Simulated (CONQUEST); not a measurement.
## MgO2 under changes of volume

One of the cells (9.382 Å³/atom); the others are scaled copies at fixed shape and fractional positions:

```
Mg O
1.0
     4.82861    0.00000    0.00000
     0.00000    4.82861    0.00000
     0.00000    0.00000    4.82861
Mg O
4 8
Direct
  0.00000 0.00000 0.00000
  0.50000 0.00000 0.50000
  0.00000 0.50000 0.50000
  0.50000 0.50000 0.00000
  0.08942 0.91058 0.41058
  0.58942 0.08942 0.08942
  0.91058 0.58942 0.91058
  0.41058 0.41058 0.58942
  0.58942 0.58942 0.41058
  0.08942 0.41058 0.08942
  0.41058 0.91058 0.91058
  0.91058 0.08942 0.58942
```

The cell is a database's computed one.

```yaml
Program: CONQUEST 1.3
Functional: PBE
Potentials_or_basis: PseudoDojo NC PBE, SZP, grid of 60 × 60 × 60 points
k_mesh: 6 × 6 × 6
Occupations: fermi-dirac, width 0.05 eV
Spin: no spin polarisation
```

```csv
volume (Å³/atom),energy over the lowest point (meV/atom),pressure (GPa),gap on the mesh (eV),largest force (eV/Å)
8.819,100.56,26.4,4.08,1.238
9.007,72.36,21.8,3.95,1.069
9.194,?,?,?,?
9.382,31.07,13.9,3.72,0.745
9.569,16.91,10.3,3.61,0.609
9.757,6.75,7.2,3.50,0.469
9.945,0.00,4.4,3.40,0.346
```

**Question.** What does the run at 9.194 Å³/atom give?

**Answer.** Energy over the lowest point 49.40 meV/atom; pressure 17.4 GPa; gap on the mesh 3.83 eV; largest force 0.904 eV/Å.

Worked out: A Birch-Murnaghan fit of order 3 (a polynomial in V^(-2/3)) to the other rows has no minimum within the range. It gives 49.43 meV/atom at 9.194 Å³/atom, against the run's 49.40, and -dE/dV = 17.6 GPa, against 17.4. A straight line through the other rows of the gap, of slope -5.65 eV per unit of ln V, gives 3.84 eV, against the run's 3.83.

Energies are extrapolated to zero smearing.

Caveats: the atomic basis is small; the basis of atomic orbitals isn't converged, which shifts pressures, moduli and gaps; forces of over 1 eV/Å show positions far from the minimum, so gaps and moduli don't describe the material at rest (some runs).

A mesh can miss the band edges.

Time and hardware: 7 timed runs behind this (PBE equation of state) needed 3.8 to 4.3 min of wall time each (median 4.2 min), on one thread of Intel Xeon Platinum 8259CL (Skylake/Cascade Lake). Launch command: `OMP_NUM_THREADS=1 Conquest`. The hosts were shared with other jobs.
